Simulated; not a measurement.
## CaRh₂O₄: Electric field gradients

The cell is a computed structure from the Materials Project (it need not be an observed phase).

```yaml
crystal:
  lattice:
    - [9.03739, 0.00000, 0.00000]
    - [0.00000, 3.12277, 0.00000]
    - [0.00000, 0.00000, 10.78768]
  atoms:
    - { symbol: Ca, position: [0.76538, 0.75000, 0.66124] }
    - { symbol: Ca, position: [0.23462, 0.25000, 0.33876] }
    - { symbol: Ca, position: [0.26538, 0.75000, 0.83876] }
    - { symbol: Ca, position: [0.73462, 0.25000, 0.16124] }
    - { symbol: Rh, position: [0.59126, 0.25000, 0.90189] }
    - { symbol: Rh, position: [0.40874, 0.75000, 0.09811] }
    - { symbol: Rh, position: [0.09126, 0.25000, 0.59811] }
    - { symbol: Rh, position: [0.90874, 0.75000, 0.40189] }
    - { symbol: Rh, position: [0.94711, 0.75000, 0.88387] }
    - { symbol: Rh, position: [0.05289, 0.25000, 0.11613] }
    - { symbol: Rh, position: [0.44711, 0.75000, 0.61613] }
    - { symbol: Rh, position: [0.55289, 0.25000, 0.38387] }
    - { symbol: O, position: [0.58781, 0.25000, 0.57323] }
    - { symbol: O, position: [0.41219, 0.75000, 0.42677] }
    - { symbol: O, position: [0.08781, 0.25000, 0.92677] }
    - { symbol: O, position: [0.91219, 0.75000, 0.07323] }
    - { symbol: O, position: [0.95979, 0.25000, 0.28892] }
    - { symbol: O, position: [0.04021, 0.75000, 0.71108] }
    - { symbol: O, position: [0.45979, 0.25000, 0.21108] }
    - { symbol: O, position: [0.54021, 0.75000, 0.78892] }
    - { symbol: O, position: [0.88195, 0.25000, 0.52740] }
    - { symbol: O, position: [0.11805, 0.75000, 0.47260] }
    - { symbol: O, position: [0.38195, 0.25000, 0.97260] }
    - { symbol: O, position: [0.61805, 0.75000, 0.02740] }
    - { symbol: O, position: [0.69284, 0.75000, 0.33261] }
    - { symbol: O, position: [0.30716, 0.25000, 0.66739] }
    - { symbol: O, position: [0.19284, 0.75000, 0.16739] }
    - { symbol: O, position: [0.80716, 0.25000, 0.83261] }
```

Sites (sets of like atoms) are named by element and the number of their first atom in this list.

Level of theory: DFT, r2SCAN, plane waves and PAW, scalar-relativistic, 500 eV cutoff, Γ-centred 3×8×3 k-points, Fermi–Dirac smearing 0.02 eV.

C_Q = eQV_zz/h, which is 24.18 MHz for Q = 1 b and V_zz = 10²¹ V/m²; η = (V_xx − V_yy)/V_zz.

43Ca: I = 7/2, Q = -40.80 mb; 17O: I = 5/2, Q = -25.58 mb. Q values from Pyykkö, Mol. Phys. 116, 1328 (2018).

```json
{"site": "Ca", "atoms (order as listed)": "1, 2, 3, 4", "first shell": "8 O at 2.37–2.54 Å", "V_xx, V_yy, V_zz (10²¹ V/m²)": "0.43, 0.53, -0.97", "η": "0.10", "C_Q (MHz)": "0.952"}
{"site": "Rh5", "atoms (order as listed)": "5, 6, 7, 8", "first shell": "6 O at 2.03–2.09 Å", "V_xx, V_yy, V_zz (10²¹ V/m²)": "1.16, 3.00, -4.16", "η": "0.44", "C_Q (MHz)": "–"}
{"site": "Rh9", "atoms (order as listed)": "9, 10, 11, 12", "first shell": "6 O at 2.05–2.08 Å", "V_xx, V_yy, V_zz (10²¹ V/m²)": "0.73, 2.00, -2.73", "η": "0.47", "C_Q (MHz)": "–"}
{"site": "O13", "atoms (order as listed)": "13, 14, 15, 16", "first shell": "3 Rh at 2.07 Å, 2 Ca at 2.43 Å", "V_xx, V_yy, V_zz (10²¹ V/m²)": "1.43, 2.98, -4.41", "η": "0.35", "C_Q (MHz)": "2.73"}
{"site": "O17", "atoms (order as listed)": "17, 18, 19, 20", "first shell": "3 Rh at 2.03–2.05 Å; also 2 Ca at 2.46–2.54 Å", "V_xx, V_yy, V_zz (10²¹ V/m²)": "4.61, 8.18, -12.79", "η": "0.28", "C_Q (MHz)": "7.91"}
{"site": "O21", "atoms (order as listed)": "21, 22, 23, 24", "first shell": "3 Rh at 2.04–2.08 Å, 2 Ca at 2.37 Å", "V_xx, V_yy, V_zz (10²¹ V/m²)": "1.86, 2.96, -4.81", "η": "0.23", "C_Q (MHz)": "2.98"}
{"site": "O25", "atoms (order as listed)": "25, 26, 27, 28", "first shell": "3 Rh at 2.08–2.09 Å, 2 Ca at 2.45 Å", "V_xx, V_yy, V_zz (10²¹ V/m²)": "2.63, 4.69, -7.32", "η": "0.28", "C_Q (MHz)": "4.53"}
```

At O17 V_zz stands upright on the plane through its three neighbours (within 5°).

Rh has no stable isotope with a ground-state quadrupole moment in the table, so no C_Q is given.

Without spin–orbit coupling (the program notes it for Rh) the gradients can shift by some per cent, and by up to a factor of two, as the program warns. With these PAW files V_zz is typically within 2 to 3 % of all-electron values, but misses above 10 % occur on Rh.

The run took 3.9 min of wall time (3.9 min of CPU time) and 1.6 GiB at its peak, on 1 thread of Arm Neoverse V1 (aarch64; 8 cores open to the job, memory cap 3.0 GiB, no GPU), a shared host with a load of 1.1 a core.
